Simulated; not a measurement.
YSi:

```xyz
4
Lattice="2.1433 -5.2838 0.0000 2.1433 5.2838 0.0000 0.0000 0.0000 3.8337" Properties=species:S:1:pos:R:3 pbc="T T T"
Y     2.1433   -3.7977    0.9584
Y     2.1433    3.7977    2.8752
Si    2.1433   -0.7981    0.9584
Si    2.1433    0.7981    2.8752
```

The cell is a database's computed one.

Base run:

- Program: an electronic-structure code
- Functional: r2SCAN
- Potentials or basis: built-in PAW
- Cutoff: 500 eV
- Density cutoff: 2000 eV
- k mesh: 7 × 7 × 7
- Occupations: fermi-dirac, width 0.05 eV
- Spin: no spin polarisation

Its results: band gap on the k mesh none (metal or under the smearing width); pressure 0.1 GPa; largest force 0.043 eV/Å.

Task: The run is repeated on the same cell with these changes: hubbard terms from none to Y d U = 8 eV; hubbard projectors from none to ortho-atomic (the default). What comes out?

Result: Band gap on the k mesh none (metal or under the smearing width); pressure 12.3 GPa; largest force 0.502 eV/Å.

Caveats: the PAW data sets come from PBE, with cores solved anew for the run's functional, which leaves a small shift of forces and pressure; U without spin polarisation on a metal has little footing (some runs); the U is typed as a test and isn't derived for this compound (some runs).

Not every run made on this cell is shown here.

Timing: of two timed runs behind this (inputs of 4 atoms), the shorter took 20 s of wall time and the longer 44 s, on 2 threads of Arm Neoverse V1 or Intel Xeon at 2.5 GHz (Skylake/Cascade Lake). Of these: r2SCAN+U band structure, 44 s. The hosts were shared, so the times are rough. The program was a development build.
